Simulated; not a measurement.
## Two runs on YbSe

The cell is COD entry 1010894, as deposited and not checked against the literature; nothing was relaxed. It is an old determination, and later ones may differ. The listed cell was then made from it by scaling, straining or moving an atom.

First run: DFT, PBEsol, all-electron LAPW, scalar-relativistic.

Command: `dft run input.yaml --threads 1 --pin off --max-ram 3072MiB --backend cpu --events-out ev --progress --plain --runs-dir out` The run took 44 s on 1 thread of Intel(R) Xeon(R) Platinum 8259CL CPU @ 2.50GHz (Skylake/Cascade Lake), with other jobs on the host.

```yaml
crystal:
  lattice:
    - [0.0, 2.9721031111, 2.9721031111]
    - [2.9721031111, 0.0, 2.9721031111]
    - [2.9721031111, 2.9721031111, 0.0]
  atoms:
    - { symbol: Yb, position: [0.0, 0.0, 0.0] }
    - { symbol: Se, position: [0.5, 0.5, 0.5] }
kpoints:
  mp_grid: { grid: [11, 11, 11] }
scf:
  occupations: { method: fermi_dirac, width: 0.08 }
hamiltonian:
  xc: pbesol
  pseudopotentials: { kind: all_electron, lapw: { basis_error: 0.00025 } }
output:
  forces: true
  stress: true
  eigenvalues: true
```

Result: converged; pressure -5.09 GPa; no gap on the k mesh; 12 SCF iterations.

Semilocal functionals without a Hubbard term describe localised f shells poorly; where the shell is localised, the real material differs.

Spin–orbit coupling is left out, though it moves levels of the heavy atoms by tenths of an eV or more.

The input is then changed:

```diff
@@ -10,8 +10,9 @@
   mp_grid: { grid: [11, 11, 11] }
 scf:
-  occupations: { method: fermi_dirac, width: 0.08 }
+  occupations: { method: cold, width: 0.005 }
 hamiltonian:
   xc: pbesol
   pseudopotentials: { kind: all_electron, lapw: { basis_error: 0.00025 } }
+  dispersion: d4
 output:
   forces: true
```

Q: Predict the outcome of the changed run.

A: It converged; pressure -6.17 GPa; no gap on the k mesh; 12 SCF iterations.
